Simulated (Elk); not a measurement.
# Doping Te2Pt through the nuclear charge of Pt

In a virtual crystal each site holds one averaged atom with a fractional nuclear charge, a model of a random alloy or of doping without local disorder.

The cell is held:

```
cell (Å)
  4.0100 0.0000 0.0000
  -2.0050 3.4728 0.0000
  0.0000 0.0000 5.2010
atom  nuclear charge  fractional position
  1  52.00  0.3333 0.6667 0.2500
  2  52.00  0.6667 0.3333 0.7500
  3  78.00  0.0000 0.0000 0.0000
```

The cell is entry 9009116 of the Crystallography Open Database, unrelaxed; the entry departs somewhat from later or room-temperature determinations.

Computed with Elk 11.2.3 (with local patches); functional PBEsol, scalar-relativistic. Settings: a Γ-centred 9×9×6 k mesh, Fermi–Dirac smearing of 0.054 eV, R·Kmax = 7.5, lmax = 8, sphere radii Te 2.29, Pt 2.47 bohr, no spin polarisation. Methods: all-electron APW+lo with Dirac cores.

Spin–orbit coupling is left out of the bands (the Dirac cores keep it), which matters for the heavy atoms. Elk's basis wasn't converged run by run.

Atom 3 changes charge, and the electrons follow. A fractional atom takes the basis of the next heavier element. The Te 4p3/2 level counts as depth below the Fermi level (valence top where gapped). N(EF) comes from the interpolated density of states, gaps from the mesh and a band path.

```csv
charges,gap (eV),"N(EF), interpolated DOS (states/eV/atom)","sphere electrons − Z, atom 3",interstitial electrons,Te 4p3/2 (eV)
78.00 (Pt),0.00,0.27,-1.466,7.518,107.12
78.15 (Pt–Au),0.00,0.36,-1.455,7.505,?
78.40 (Pt–Au),0.00,0.48,-1.442,7.487,107.16
host + 0.40 e on a uniform background,0.00,0.48,-1.398,7.728,107.35
```

Fill in "Te 4p3/2 (eV)" for the row "78.15 (Pt–Au)".

107.14.

Test the rigid-band picture on the row 78.15 (Pt–Au).

It adds 0.15 electrons a cell. With a mean N(EF) of 0.95 states/eV a cell, rigid bands would move the Fermi level by +0.16 eV. The Te 4p3/2 level deepens by +0.02 eV. The two needn't agree, since the added charge also shifts the potential at the watched atom.

Cost: 4 timed runs behind this (inputs of 3 atoms) needed 75 to 78 s of wall time each, on one thread of Arm Neoverse V1. Launch command: `OMP_NUM_THREADS=1 elk`. The machines were shared, so the times are rough.
